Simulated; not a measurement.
**Li2WO4, a database entry at a rescaled volume**

```
Li O W
1.0
     4.95322    3.01938    0.00000
     4.95322   -3.01938    0.00000
     0.04982    0.00000   -5.07042
Li O W
4 8 2
Direct
  0.18800 0.46400 0.80500
  0.53600 0.81200 0.69500
  0.81200 0.53600 0.19500
  0.46400 0.18800 0.30500
  0.48400 0.23600 0.62100
  0.76400 0.51600 0.87900
  0.51600 0.76400 0.37900
  0.23600 0.48400 0.12100
  0.03100 0.19100 0.43700
  0.80900 0.96900 0.06300
  0.96900 0.80900 0.56300
  0.19100 0.03100 0.93700
  0.82980 0.17020 0.75000
  0.17020 0.82980 0.25000
```

Single point with r2SCAN, no spin polarisation. Cutoff 500 eV, PAW datasets, 4×4×4 Γ-centred k mesh, cold filling (width 0.0286 eV).

Band edges: Within 0.7 eV of the edges, the states project mainly on O p (97 %) below the gap and on W d (70 %) and O p (27 %) above it.
Contacts: Li–O at 1.64 Å: least valence density 0.46 e/Å³ and ELF 0.14 there. W–O at 1.98 Å: least valence density 0.96 e/Å³ and ELF 0.32 there. These are pseudo-fields; inside the PAW spheres they differ from the all-electron ones.
Stress: The pressure is -15.8 GPa (compression positive), so with the atoms held at these fractions the cell would first shrink; the forces are large, so a full relaxation may end otherwise. The principal stresses -24.7, -20.1, -2.7 GPa differ, so its shape would change too.
Electronic structure: The gap is 2.83 eV, direct at the points sampled. A semilocal functional usually gives too small a gap.

Origin: a database entry at a rescaled volume. Caveats: no spin-orbit coupling, which can shift this gap by tenths of an eV; forces this large suggest misplaced atoms in the database entry; atoms or cell far from equilibrium.

Run time: the run behind this (14 atoms in its input) took 5.2 min of wall time on one thread (processor not recorded). The program was a development build.
